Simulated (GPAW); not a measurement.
This GPAW 26.7.0 run on Nb3Au needs a look.

File run.py:

```python
from ase import Atoms
from ase.dft.bandgap import bandgap
from ase.io import write
from ase.units import GPa
from gpaw import GPAW, PW

atoms = Atoms(['Au', 'Au', 'Nb', 'Nb', 'Nb', 'Nb', 'Nb', 'Nb'],
              cell=[[5.215, 0.0, 0.0],
                    [0.0, 5.215, 0.0],
                    [0.0, 0.0, 5.215]],
              scaled_positions=[[0.5, 0.5, 0.5],
                                [0.0, 0.0, 0.0],
                                [0.0, 0.5, 0.25],
                                [0.0, 0.5, 0.75],
                                [0.5, 0.25, 0.0],
                                [0.75, 0.0, 0.5],
                                [0.5, 0.75, 0.0],
                                [0.25, 0.0, 0.5]],
              pbc=True)

calc = GPAW(mode=PW(600),
            xc='LDA',
            kpts={'size': (5, 5, 5), 'gamma': True},
            occupations={'name': 'fermi-dirac', 'width': 0.05},
            nbands=87,
            convergence={'density': 1e-05, 'energy': 1e-05},
            mixer={'backend': 'pulay', 'beta': 1.2, 'nmaxold': 1, 'weight': 1.0},
            maxiter=60,
            txt='gpaw.txt')
atoms.calc = calc
energy = atoms.get_potential_energy()
forces = atoms.get_forces()
stress = atoms.get_stress()
calc.write('gs.gpw')
write('result.traj', atoms)
print(f'Energy: {energy:.6f} eV')
print('Forces (eV/A):')
print(forces.round(4))
print('Stress (GPa):', (stress / GPa).round(3))
print('Fermi level:', round(calc.get_fermi_level(), 4), 'eV')
print(f'Gap: {bandgap(calc)[0]:.4f} eV, direct: {bandgap(calc, direct=True)[0]:.4f} eV')
```

Potentials or basis: the program's PAW data sets (release 1.2.1) made for this functional, pw.

Command:

```sh
$ OMP_NUM_THREADS=1 python run.py
```

gpaw.txt:

```text
__  _  _
 | _ |_)|_||  |
 |__||  | ||/\| - 26.7.0

Input parameters:
  mode=PW(ecut=600.0),
  convergence={'density': 1e-05, 'energy': 1e-05},
  kpts=MonkhorstPack(size=(5, 5, 5), gamma=True),
  maxiter=60,
  mixer=Pulay(name='pulay', nmaxold=1, beta=1.2, weight=1.0, sigma=0.015, g_ss=None),
  nbands=87,
  occupations=Occupations(name='fermi-dirac', width=0.05),
  xc=XC(name='LDA')

Diagonalizing LCAO Hamiltonian
Converting LCAO to pw mode
    .------------.
   /|            |
  / |            |
 *Nb|            |
 |  |            |
 |  |    Au      |
 |NbNb-----Nb----.
 | /      Nb    /
 |/     Nb     /
[... 133 lines left out ...]
      filter: 2.35  # [Å]
      core: 1.51  # [Å]
    projectors
    | kind |    occ | energy [eV] | rcut [Å] |
    |------|--------|-------------|----------|
    |   4s |  2.000 |     -58.430 |    1.323 |
    |   5s |  1.000 |      -4.193 |    1.323 |
    |   4p |  6.000 |     -34.616 |    1.323 |
    |   5p |  0.000 |      -1.221 |    1.323 |
    |   4d |  4.000 |      -3.208 |    1.244 |
    |    d |        |      24.003 |    1.244 |

    Using partial waves for Nb as LCAO basis

Reference energy: -1655400.326222  # eV

eigensolver:
  PPCG
  Converge bands: occupied
  niter=2

density mixing:
  Pulay-Mixer
  Linear mixing parameters: 1.2
  Old densities: 1
  No metric

occupation numbers:
  Fermi-Dirac:
    width: 0.0500  # eV

poisson solver:
  ecut: 4800.0  # eV

xc functional:
  name: None

convergence criteria:
- Maximum integral of absolute [dens]ity change: 1e-05 electrons / valence electron
- Maximum [total energy] change in last 3 cyles: 1e-05 eV / valence electron
- Maximum integral of absolute [eigenst]ate change: 4e-08 eV^2 / valence electron
maximum number of iterations: 60

SCF iterations
|iter     | |      energy | eigst |  dens |
|---------|-|-------------|-------|-------|
|iter:   1| |  -85.839330 | +0.29 |       |
|iter:   2| | -124.116211 | +0.21 | -0.94 |
|iter:   3| | -526.778406 | +0.40 | -0.84 |
|iter:   4| |-5606.199097 | +3.58 | -0.30 |
|iter:   5| |-7516.258907 | +3.27 | +0.03 |
|iter:   6| |-11593.941923 | +4.16 | +0.17 |
|iter:   7| |-11055.315222 | +3.70 | +0.24 |
|iter:   8| |-10858.118838 | +4.29 | +0.21 |
|iter:   9| |-10218.902586 | +3.74 | +0.20 |
|iter:  10| |-10288.520370 | +4.29 | +0.19 |
|iter:  11| |-10039.702736 | +3.72 | +0.19 |
|iter:  12| |-10317.395794 | +4.29 | +0.19 |
|iter:  13| |-9990.774341 | +3.73 | +0.19 |
|iter:  14| |-10153.796125 | +4.29 | +0.18 |
|iter:  15| |-10008.315235 | +3.71 | +0.18 |
|iter:  16| |-10274.759346 | +4.28 | +0.19 |
|iter:  17| |-10044.713466 | +3.74 | +0.19 |
|iter:  18| |-10214.788987 | +4.27 | +0.19 |
```

Question: Diagnose the run.

Answer: The run was cut off at its time limit. The input holds a flaw that was put in on purpose: density mixing far too strong (mixer = backend pulay, beta 1.2, nmaxold 1, weight 1.0).

Timing: of two timed runs behind this (inputs of 8 atoms; 1 unconverged or failed), the shorter lasted 2 min of wall time and the longer 3.3 min, on one thread of Arm Neoverse V1. The hosts were shared with other jobs, which can slow a run.
